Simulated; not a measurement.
**Two inputs for LiH3O2**

Cell: a structure deposited in the COD whose atoms were relaxed with PBE, the cell held.

Space group C2/m (No. 12); a = 7.3700, b = 8.2600, c = 3.1900 Å, β = 110.30°.

| site | Wyckoff | site symmetry | x | y | z |
| --- | --- | --- | --- | --- | --- |
| Li | 4h | 2 | 0.5000 | 0.8465 | 0.5000 |
| H3 | 8j | 1 | 0.6134 | 0.6315 | 0.1397 |
| H7 | 4i | m | 0.2629 | 0.0000 | 0.6717 |
| O9 | 4g | 2 | 0.5000 | 0.7076 | 0.0000 |
| O11 | 4i | m | 0.2841 | 0.0000 | 0.3866 |

One atom of each set is listed; the run and its k-mesh use a cell of 12 atoms with edges of 5.53, 5.53, 3.19 Å.

Reference run. The numbers come from a DFT calculation (PBE, plane waves and PAW, scalar-relativistic, 420 eV cutoff, Γ-centred 4×4×7 k-points, Fermi–Dirac smearing 0.02 eV).

Task: The input is changed as follows: `total_charge`: not typed → 1; `scf.initial_density.chi_scale`: not typed → 0.3. What happens to V_zz (10²¹ V/m²) and η?

Result: 

```
site  V_zz reference  η reference  V_zz changed  η changed
  Li           0.062         0.95         0.040       0.89
  H3            2.33         0.12          2.57       0.11
  H7            4.16         0.01          4.09       0.03
  O9          -10.89         0.83        -11.01       0.65
 O11           12.52         0.01          7.21       0.80
```

The largest change of V_zz along a kept axis is on O11, from 12.52 to 7.21. In per cent, |V_zz| changes by -2 to +10 on H, -42 to +1 on O (all sites that start above 2). Where |V_zz| stays above 0.1 and the axes keep their order, η moves most on O11, from 0.01 to 0.80. On Li the largest principal value lies along another axis in the second run, so the two V_zz can't be compared directly. The changed cell holds a charge of +1 on a uniform background, so it isn't the neutral crystal. It has an odd number of electrons and no spin polarisation, so the extra carrier is shared by both spins and spread out, where a real one carries spin and can localise. At these positions, which the reference run relaxed to, the changed run has forces up to 0.4 eV/Å, so its atoms aren't at their own equilibrium. The gap no longer holds the Fermi energy in the changed run, so its gradients also hang on the k-mesh and the smearing.

On the reference run: With these PAW files V_zz is typically within 2 to 3 % of all-electron values, but misses above 10 % occur on Li. The lattice is static: at room temperature water may turn and average the couplings of its hydrogen. The entry's hydrogen positions were far off; the other atoms hardly move on relaxation.

Of two timed runs behind this (inputs of 12 atoms), the shorter took 11 s of wall time and the longer 41 s, on one thread of Arm Neoverse V1. Launch command: `dft run input.yaml --threads 1 --pin off --max-ram 2560MiB --backend cpu --events-out ev --progress --plain --runs-dir out`. The hosts were shared with other jobs. The program was a development build.
